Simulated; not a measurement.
## PbI2 under changes of volume

One of the cells (41.788 Å³/atom); the others are scaled copies at fixed shape and fractional positions:

```
Pb I
1.0
     4.55500    0.00000    0.00000
    -2.27750    3.94475    0.00000
     0.00000    0.00000    6.97700
Pb I
1 2
Direct
  0.00000 0.00000 0.00000
  0.66667 0.33333 0.73500
  0.33333 0.66667 0.26500
```

| Item | Value |
| --- | --- |
| Program | unnamed code |
| Functional | PBEsol |
| Potentials or basis | all-electron LAPW, scalar-relativistic |
| Cutoff | 178 eV (chosen from the basis error) |
| Basis error allowed | 0.001 eV/atom |
| k mesh | 7 × 7 × 4 |
| Occupations | fermi-dirac, width 0.05 eV |
| Spin | no spin polarisation |

| volume (Å³/atom) | energy over the lowest point (meV/atom) | pressure (GPa) | gap on the mesh (eV) | largest force (eV/Å) |
| --- | --- | --- | --- | --- |
| 39.281 | ? | ? | ? | ? |
| 40.117 | 6.83 | 1.3 | 2.07 | 0.225 |
| 40.953 | 1.80 | 0.6 | 2.09 | 0.113 |
| 41.788 | 0.00 | 0.1 | 2.12 | 0.009 |
| 42.624 | 1.08 | -0.5 | 2.13 | 0.086 |
| 43.460 | 4.72 | -0.9 | 2.15 | 0.175 |
| 44.296 | 10.62 | -1.3 | 2.16 | 0.258 |

Problem. What does the run at 39.281 Å³/atom give?

Solution. Energy over the lowest point 15.46 meV/atom; pressure 2.0 GPa; gap on the mesh 2.04 eV; largest force 0.346 eV/Å.

Worked out: A Birch-Murnaghan fit of order 3 (a polynomial in V^(-2/3)) to the other rows has its minimum at 41.88 Å³/atom with B0 = V·E''(V) = 27 GPa and B' = 4.9 at fixed shape and positions, which overstates the stiffness. It gives 15.51 meV/atom at 39.281 Å³/atom, against the run's 15.46, and -dE/dV = 2.0 GPa, against 2.0. A parabola through the other rows of the gap, of slope 1.44 eV per unit of ln V (its deformation potential) there, extrapolates to 2.04 eV, against the run's 2.04.

Energies are extrapolated to zero smearing.

Caveats: spin-orbit coupling is left out, which as a rule narrows the gap of such compounds by several tenths of an eV; an odd mesh through Γ misses points on the zone boundary, where band edges often lie; this functional lacks dispersion, which binds the layers, so the pressure and a relaxed spacing across them are unreliable.

Cost: 7 timed runs behind this (PBEsol single point; inputs of 3 atoms) needed 5 to 5.5 s of wall time each (median 5.2 s), on 2 threads of Intel Xeon 6975P-C (Granite Rapids). Launch command: `dft run input.yaml --threads 2 --pin off --max-ram 8192MiB --backend cpu --events-out ev --progress --plain --runs-dir out`. The hosts were shared, and the program was a development build.
